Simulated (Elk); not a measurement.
## Ta: computed DOS

```cif
data_structure
_symmetry_space_group_name_H-M 'P 1'
_symmetry_Int_Tables_number 1
_cell_length_a 2.9499
_cell_length_b 2.9499
_cell_length_c 2.9499
_cell_angle_alpha 60.000
_cell_angle_beta 60.000
_cell_angle_gamma 60.000
_cell_volume 18.15
loop_
_atom_site_label
_atom_site_type_symbol
_atom_site_fract_x
_atom_site_fract_y
_atom_site_fract_z
_atom_site_occupancy
Ta1 Ta 0.00000 0.00000 0.00000 1
```

The runs use the primitive cell with vectors (0.000, 2.086, 2.086), (2.086, 0.000, 2.086), (2.086, 2.086, 0.000) Å, to which the k mesh refers.

Structure from Materials Project entry mp-6986 (possibly hypothetical), not relaxed further.

Spin polarisation is left out, and whether a magnetic state lies lower isn't shown here.

No spin–orbit coupling, which matters for the heavy atoms here.

All numbers below come from Elk 11.2.3 with local patches, DFT, PBE, all-electron APW+lo, Dirac cores, scalar-relativistic bands.

The runs use a Γ-centred 14×14×14 k mesh, Fermi–Dirac smearing of 0.0816 eV, R·Kmax = 8 on the mean sphere radius, lmax = 10, no spin polarisation; no run of a second program bears this one out, and levels, gaps and moments can depend on Elk's basis and start.

States per eV and cell, averaged over 0.4 eV, from -5.9 to 3.9 eV, with energies (bin centres) from the Fermi level; empty bins are left out. The partial columns, the largest 5 alone, are parts inside the muffin-tin spheres by angular momentum, or the part between the spheres (interstitial), summed over atoms of an element.

```tsv
E (eV)	total	Ta d	interstitial	Ta p	Ta s	Ta f
-5.8	0.16	0.01	0.08	0.01	0.06	0.00
-5.4	0.20	0.02	0.10	0.02	0.07	0.00
-5.0	0.29	0.04	0.13	0.02	0.09	0.00
-4.7	0.50	0.13	0.22	0.03	0.12	0.00
-4.3	0.76	0.26	0.32	0.04	0.14	0.00
-3.9	0.81	0.31	0.33	0.04	0.12	0.00
-3.5	0.86	0.38	0.33	0.04	0.10	0.00
-3.1	0.97	0.50	0.35	0.04	0.07	0.01
-2.7	0.84	0.47	0.29	0.04	0.03	0.01
-2.3	0.76	0.45	0.25	0.05	0.01	0.00
-2.0	1.08	0.61	0.37	0.08	0.01	0.01
-1.6	0.91	0.52	0.31	0.07	0.00	0.01
-1.2	1.01	0.58	0.33	0.08	0.01	0.01
-0.8	1.28	0.72	0.41	0.12	0.02	0.02
-0.4	1.40	0.78	0.44	0.14	0.03	0.02
0.0	1.31	0.75	0.39	0.12	0.03	0.02
0.4	1.05	0.64	0.30	0.09	0.02	0.01
0.7	1.13	0.77	0.27	0.06	0.01	0.01
1.1	0.95	0.69	0.21	0.04	0.01	0.01
1.5	0.78	0.56	0.17	0.03	0.00	0.01
1.9	0.77	0.56	0.16	0.03	0.00	0.01
2.3	0.98	0.71	0.20	0.04	0.01	0.02
2.7	0.94	0.70	0.18	0.03	0.01	0.02
3.1	0.71	0.55	0.12	0.02	0.01	0.02
3.4	0.62	0.49	0.10	0.02	0.00	0.01
3.8	0.65	0.53	0.09	0.02	0.00	0.01
```

Problem. Which of the resolved shells contributes most within 0.3 eV of the Fermi level?

Solution. Ta d, with 58 % of all states there; Ta p follows with 9 %.

Problem. Where is the centre of the filled Ta d states between -15 eV and the top of the filled states?

Solution. -1.98 eV from the Fermi level.

Cost: the Elk run behind this needed 32 s on one thread (processor not recorded).
